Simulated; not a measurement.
**Calculated 85Rb NMR of the central transition for RbTh₃F₁₃**

Cell: a refined structure from the COD, ions relaxed with PBE at fixed cell.

Space group Pmc2_1 (No. 26); a = 8.1805, b = 7.4378, c = 8.6594 Å.

| site | Wyckoff | site symmetry | x | y | z |
| --- | --- | --- | --- | --- | --- |
| Rb | 2a | m.. | 0.0000 | 0.3954 | 0.2194 |
| Th3 | 2b | m.. | 0.5000 | 0.6082 | 0.4129 |
| Th5 | 4c | 1 | 0.7534 | 0.8968 | 0.0782 |
| F9 | 2a | m.. | 0.0000 | 0.0643 | 0.0647 |
| F11 | 2b | m.. | 0.5000 | 0.8632 | 0.2354 |
| F13 | 4c | 1 | 0.7578 | 0.6758 | 0.2696 |
| F17 | 4c | 1 | 0.8043 | 0.9509 | 0.8160 |
| F21 | 2b | m.. | 0.5000 | 0.8994 | 0.9540 |
| F23 | 2a | m.. | 0.0000 | 0.7266 | 0.0446 |
| F25 | 4c | 1 | 0.6741 | 0.1966 | 0.0493 |
| F29 | 4c | 1 | 0.3032 | 0.3867 | 0.4556 |
| F33 | 2b | m.. | 0.5000 | 0.5325 | 0.6775 |

One atom of each set is listed.

Method: Kohn–Sham DFT, PBE, plane waves and PAW, scalar-relativistic, 420 eV cutoff, Γ-centred 3×3×3 k-points, Fermi–Dirac smearing 0.02 eV.

85Rb has I = 5/2 and Q = 276.0 mb (Pyykkö 2018); at 35.2 T its Larmor frequency is ν₀ = 145.2 MHz. Only the quadrupole interaction is simulated: positions count from each site's isotropic chemical shift, and shift anisotropy, dipolar and J coupling are left out.

**Question.** What does the 85Rb spectrum (static powder) show for each site?

**Answer.** 

| site | first shell | C_Q (MHz) | η | P_Q (MHz) | δ_QIS (ppm) | breadth (kHz) |
| --- | --- | --- | --- | --- | --- | --- |
| Rb | 11 F at 2.80–3.39 Å; also 2 F at 3.74 Å | -26.1 | 0.45 | 27.0 | -207 | 206 |

δ_QIS = −(ν_Q²/30ν₀²)[I(I+1) − 3/4](1 + η²/3) × 10⁶ ppm with ν_Q = 3|C_Q|/[2I(2I−1)]; it falls as 1/B₀² in ppm, and the breadth as 1/B₀ in kHz.

Without spin–orbit coupling (the program notes it for Rb) the gradients can shift by some per cent, and by up to a factor of two, as the program warns.

A run of the calculation behind this (34 atoms in its input) needed 8.7 min of wall time on one thread of Arm Neoverse V1. The command was `dft run input.yaml --threads 1 --pin off --max-ram 3072MiB --backend cpu --events-out ev --progress --plain --runs-dir out`. The host was shared, so the time is rough. The program was a development build.
